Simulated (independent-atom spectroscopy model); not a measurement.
## RbAgO: photoelectron survey

Material: RbAgO, density 4.72 g/cm³ (from a cell in the Crystallography Open Database). Peak areas are calculated for a homogeneous solid (computed cross sections, dipole angular factors, TPP-2M paths, tabulated binding energies of the elements, no chemical shifts). The TPP-2M gap parameter is set to 0, which shortens the paths if the solid is an insulator. Listed are full shells bound by more than 14 eV, with kinetic energy above 150 eV and area above 1 % of the strongest (a doublet is listed only if both partners pass the cuts on binding and kinetic energy, and then whole if its stronger partner passes 1 %); Auger lines and the 2s levels of N, O and F are left out, and shallow levels are bands in real solids.

Conditions: photon energy 1486.7 eV, 90° between source and analyser.

| binding energy (eV) | assignment | relative intensity |
| --- | --- | --- |
| 15.3 | Rb 4p3/2 | 5.2 |
| 16.3 | Rb 4p1/2 | 2.7 |
| 30.5 | Rb 4s | 3.4 |
| 58.3 | Ag 4p3/2 | 17.1 |
| 63.7 | Ag 4p1/2 | 8.7 |
| 97.0 | Ag 4s | 8.3 |
| 112.0 | Rb 3d5/2 | 27.3 |
| 113.0 | Rb 3d3/2 | 18.8 |
| 239.1 | Rb 3p3/2 | 44.9 |
| 248.7 | Rb 3p1/2 | 23.0 |
| 326.7 | Rb 3s | 20.2 |
| 368.3 | Ag 3d5/2 | 100.0 |
| 374.0 | Ag 3d3/2 | 69.0 |
| 532.0 | O 1s | 28.2 |
| 573.0 | Ag 3p3/2 | 71.6 |
| 603.8 | Ag 3p1/2 | 34.6 |
| 719.0 | Ag 3s | 24.8 |

Q: How do the shares of the listed intensity compare with the atomic fractions?

A: Ag: 65.8 % of the intensity, 33.3 % of the atoms; Rb: 28.6 % of the intensity, 33.3 % of the atoms; O: 5.6 % of the intensity, 33.3 % of the atoms. Subshell cross sections and mean free paths differ from peak to peak.
